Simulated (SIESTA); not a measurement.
Crystal: TiNi.

```
CELL_PARAMETERS angstrom
2.98807 0.00000 0.00000
0.00000 2.98807 0.00000
0.00000 0.00000 2.98807
ATOMIC_POSITIONS crystal
Ni 0.00000 0.00000 0.00000
Ti 0.50000 0.50000 0.50000
```

The cell comes from a database or a generator and needn't be the stable form of this composition.

Alike in all runs: program SIESTA 5.4.2; functional PBE; potentials or basis PseudoDojo 0.4 standard (PBE files); basis DZP (energy shift 0.003 Ry; two zetas on semicore shells); grid cutoff 800 Ry; energy shift 0.003 Ry; k mesh 9 × 9 × 9; occupations fermi-dirac, width 0.05 eV.

Q: Only the start or the spin constraint differs. Which run ends lowest in energy?
A. collinear spin, ferromagnetic start of up to 1 μB; fixed moment 2
B. collinear spin, ferromagnetic start of up to 1 μB; fixed moment 1
C. collinear spin, ferromagnetic start of up to 1 μB; fixed moment 0

A: C.

```tsv
start	free energy over the lowest (meV/atom)	net moment (μB)	site or absolute moments (μB)	gap
collinear spin, ferromagnetic start of up to 1 μB; fixed moment 2	147.6	2.00	Ni +0.82; Ti +1.18	-
collinear spin, ferromagnetic start of up to 1 μB; fixed moment 1	27.1	1.00	Ni +0.33; Ti +0.67	-
collinear spin, ferromagnetic start of up to 1 μB; fixed moment 0	0.0	0.00	-	-
```

All polarised runs hold their moment fixed, so the table maps the energy against it. A still lower state may exist.

Caveats: the basis of atomic orbitals isn't converged, which shifts pressures, moduli and gaps; the total moment is fixed, so each spin has its own Fermi level; the moment is held away from its start (some runs).

Time and hardware: 3 timed runs behind this (PBE single point; inputs of 2 atoms) needed 2.7 to 3 min of wall time each, on one thread of Arm Neoverse V1. The hosts were shared with other jobs.
